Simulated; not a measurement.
Calculated 139La nuclear quadrupole resonance for La3NbO7

Cell: a computed structure from the Materials Project (it need not be an observed phase), taken as it stands.

```cif
data_La3NbO7
_symmetry_space_group_name_H-M 'Cmcm'
_symmetry_Int_Tables_number 63
_cell_length_a 11.1791
_cell_length_b 7.5790
_cell_length_c 7.8134
_cell_angle_alpha 90.000
_cell_angle_beta 90.000
_cell_angle_gamma 90.000
loop_
_atom_site_label
_atom_site_type_symbol
_atom_site_symmetry_multiplicity
_atom_site_Wyckoff_symbol
_atom_site_fract_x
_atom_site_fract_y
_atom_site_fract_z
La1 La 8 g 0.7267 0.2020 0.7500
La3 La 4 a 0.0000 0.0000 0.5000
Nb Nb 4 b 0.5000 0.0000 0.0000
O9 O 4 c 0.5000 0.0665 0.7500
O11 O 8 g 0.8699 0.9754 0.7500
O15 O 16 h 0.6254 0.8128 0.9662
```

One atom of each set is listed; the run and its k-mesh use a cell of 22 atoms with edges of 6.75, 6.75, 7.81 Å.

Method: Kohn–Sham DFT, r2SCAN, plane waves and PAW, scalar-relativistic, 500 eV cutoff, Γ-centred 4×4×3 k-points, Fermi–Dirac smearing 0.02 eV.

139La: I = 7/2, Q = 206.0 mb (year-2017 value). Static lattice, zero field.

Question: At which frequencies do the 139La NQR lines lie?

Answer: For I = 7/2 and η = 0 the lines are |C_Q|/14 times 1, 2 and 3; η shifts the lowest up most.

| site | atoms | V_zz (10²¹ V/m²) | C_Q (MHz) | η | line frequencies (MHz) |
| --- | --- | --- | --- | --- | --- |
| La1 | 4 | 19.71 | 98.2 | 0.82 | 12.8, 16.2, 19.5 |
| La3 | 2 | -19.93 | -99.3 | 0.88 | 13.1, 17.3, 19.5 |

The largest force is 0.5 eV/Å, so the atoms aren't at the calculated equilibrium and relaxing them would move these values. Without spin–orbit coupling (the program notes it for La) the gradients can shift by some per cent, and by up to a factor of two, as the program warns.

Time and hardware: the run behind this (22 atoms in its input) took 2.1 min (wall time) on one thread of Arm Neoverse V1. The command was `dft run input.yaml --threads 1 --pin off --max-ram 2560MiB --backend cpu --events-out ev --progress --plain --runs-dir out`. The host was shared, so the time is rough. The program was a development build.
